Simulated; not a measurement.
# Competing collinear orders in Fe (Im-3m)

The geometry is a structure as deposited in COD (the entry's cell lengths or inner coordinates differ somewhat from later room-temperature determinations), repeated to hold the magnetic orders, held fixed and not relaxed.

Settings: r²SCAN, 10×10×10 k mesh, Fermi–Dirac smearing of 0.05 eV. PAW means the program on its default frozen-core files; LAPW is all-electron LAPW. Site moments are integrated in spheres about the atoms, whose radii differ between the methods.

The first input and its command:

```yaml
crystal:
  lattice:
    - [2.886, 0.0, 0.0]
    - [0.0, 2.886, 0.0]
    - [1.443, 1.443, 4.329]
  atoms:
    - { symbol: Fe, position: [0.0, 0.0, 0.0], spin: 3.0 }
    - { symbol: Fe, position: [0.3333333333, 0.3333333333, 0.3333333333], spin: 3.0 }
    - { symbol: Fe, position: [0.6666666667, 0.6666666667, 0.6666666667], spin: 3.0 }
magnetization:
  spin_polarized: true
kpoints:
  mp_grid: { grid: [10, 10, 10] }
scf:
  occupations: { method: fermi_dirac, width: 0.05 }
  lower_state_search: "off"
hamiltonian:
  xc: r2scan
  pseudopotentials: { kind: paw }
output:
  forces: true
  stress: true
  eigenvalues: true
  populations: true
```

Command: `dft run input.yaml --threads 2 --pin off --max-ram 6144MiB --backend cpu --events-out ev --progress --plain --runs-dir out`

The input for «start Fe1↑ Fe2↑ Fe3↓» by LAPW differs from it in these lines, output keys apart:

```diff
-    - { symbol: Fe, position: [0.6666666667, 0.6666666667, 0.6666666667], spin: 3.0 }
+    - { symbol: Fe, position: [0.6666666667, 0.6666666667, 0.6666666667], spin: -3.0 }
-  pseudopotentials: { kind: paw }
+  pseudopotentials: { kind: all_electron, lapw: { basis_error: 0.0005 } }
```

Energies count from the run that starts all moments parallel. Patterns list the atoms that start with 0.5 μB or more.

```
               start  ΔF PAW (meV/atom)  ΔF LAPW (meV/atom)  largest moment, PAW (μB)  M, PAW (μB/cell)  order at the end, PAW  P, PAW (GPa)
    Fe1↑, Fe2↑, Fe3↑                0.0                 0.0                         ?              7.99                   kept          -3.7
    Fe1↑, Fe2↑, Fe3↓             +409.5              +402.7                         ?              2.07                   kept          -2.9
no spin polarisation            +1278.4                   –                      0.00              0.00                      –         -34.3
```

Give the missing entry: row "Fe1↑, Fe2↑, Fe3↑", column "largest moment, PAW (μB)".

2.82.

Fill in "largest moment, PAW (μB)" for the row "Fe1↑, Fe2↑, Fe3↓".

2.79.

Map the PAW energies of the orders that kept their pattern on E = −Σ J s_i s_j over ordered pairs, with couplings only between Fe atoms 2.50 Å apart. What J follows?

Per Fe atom, ΔE = Σ J·(n_parallel state − n_order), where n is the mean of Σ s_i s_j over a shell: Fe1↑, Fe2↑, Fe3↓ has ΔE = +409.5 meV and Δn = 10.7. This gives J(2.50 Å) = +38.39 meV, which fits exactly since there are as many orders as couplings. All other shells are lumped into these numbers, so they are effective couplings.

The lowest of these ends as follows. Site moments (μB): Fe1 2.82, Fe2 2.82, Fe3 2.82. Cell moment 7.99 μB. Orders of other supercells weren't tried and can lie lower.

The PAW files were made with PBE; the program remakes their cores once for the run's functional and then keeps them frozen. This cell lies far from its zero-pressure volume, so the numbers describe the cell as given rather than the relaxed compound. The runs typed with the search for lower states off end where their start leads. r²SCAN is known to give itinerant transition metals moments and polarisation energies that are too large. These are results for the start and cell typed. The real compound can order otherwise, in a larger cell, or not at all, since semilocal functionals at zero temperature often overstate magnetism.

Timing: 5 timed runs behind this (inputs of 3 atoms) needed 8.2 s to 12 min of wall time each (median 1.7 min), on 2 threads of Arm Neoverse V1. The hosts were shared, and the program was a development build.
